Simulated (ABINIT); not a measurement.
A run of ABINIT 10.8.3 (patched build) is set up as follows.

The input run.abi:

```
# Datasets
ndtset 3

# Pseudopotentials
pp_dirpath "./"
pseudos "Ta.upf, Ru.upf"

# Structure
acell 5.4177070501 5.4177070501 7.8658394848
rprim
     0.5769668843    -0.8167675400     0.0000000000
     0.5769668843     0.8167675400     0.0000000000
     0.0000000000     0.0000000000     1.0000000000
ntypat 2
znucl 73 44
natom 2
typat 1 2
chkprim 0
chksymtnons 0
tolsym 1.0e-6
xred
            1/2            1/2            1/2
            0.0            0.0            0.0

# Plane-wave basis
ecut 42.0

# k points
ngkpt 16 16 12
nshiftk 1
shiftk 0.0 0.0 0.0
istwfk *1

# Exchange and correlation
ixc -116133

# Bands and occupations
occopt 3
tsmear 0.00734986

# SCF cycle
nstep 80

# Output
iomode 3
prteig 0
prtebands 0

# Dataset 1: ground state
nband1 19
tolvrs1 1.0e-12
prtden1 1
prtwf1 0
kptopt1 1

# Dataset 2: empty bands at fixed density
iscf2 -3
getden2 1
nband2 26
nbdbuf2 4
tolwfr2 1.0e-12
nstep2 120
prtden2 0
kptopt2 1

# Dataset 3: wave functions and velocity matrix elements in the full zone
optdriver3 8
wfk_task3 "wfk_optics_fullbz"
getwfk3 2
nband3 22
kptopt3 1
prtevk3 1
inclvkb3 2
```

Contents of optic.abi:

```
&FILES
 ddkfile_1 = 'runo_DS3_1_EVK.nc',
 ddkfile_2 = 'runo_DS3_2_EVK.nc',
 ddkfile_3 = 'runo_DS3_3_EVK.nc',
 wfkfile = 'runo_DS3_WFK.nc'
/
&PARAMETERS
 broadening = 0.007350,
 domega = 0.002,
 maxomega = 0.8,
 scissor = 0.000000,
 tolerance = 0.002
/
&COMPUTATIONS
 num_lin_comp = 3,
 lin_comp = 11,22,33,
 num_nonlin_comp = 0
/
```

Potentials or basis: PseudoDojo NC SR PBEsol v0.4.1 standard.

Launch:

```bash
$ mpirun --bind-to none -np 4 abinit run.abi > log 2>&1
$ optic optic.abi > optic.log 2>&1
```

What does it give for the pressure?

-7.9 GPa.

Predict the band gap on the k mesh.

none (metal or under the smearing width).

Dielectric function (mean over the directions given):
| energy (eV) | real part | imaginary part |
| --- | --- | --- |
| 0.33 | 64.59 | 55.16 |
| 1.31 | 12.95 | 30.66 |
| 2.29 | 6.51 | 21.92 |
| 3.37 | 4.58 | 17.22 |
| 4.35 | -0.60 | 17.01 |
| 5.44 | -4.00 | 11.44 |
| 6.42 | -5.00 | 7.36 |
| 7.51 | -3.39 | 4.12 |
| 8.49 | -2.14 | 3.10 |
| 9.58 | -0.88 | 2.38 |
| 10.56 | -0.42 | 3.00 |
| 11.65 | -0.53 | 2.68 |
| 12.63 | -0.41 | 2.35 |
| 13.71 | -0.33 | 2.08 |
| 14.69 | -0.14 | 1.80 |
| 15.78 | -0.06 | 2.10 |
| 16.76 | -0.25 | 2.10 |
| 17.85 | -0.72 | 1.94 |
| 18.83 | -0.96 | 1.41 |
| 19.92 | -0.77 | 0.95 |

Caveat: the intraband (Drude) term is left out; spectra need much finer meshes, so this one isn't converged; independent-particle spectra lack excitons. The run has no spin-orbit coupling, so splittings on Ta are missing.

The ABINIT run behind this (2 atoms in its input) took 9.1 min of wall time on 4 MPI ranks of Arm Neoverse V1. The host was shared with other jobs, which can slow a run.
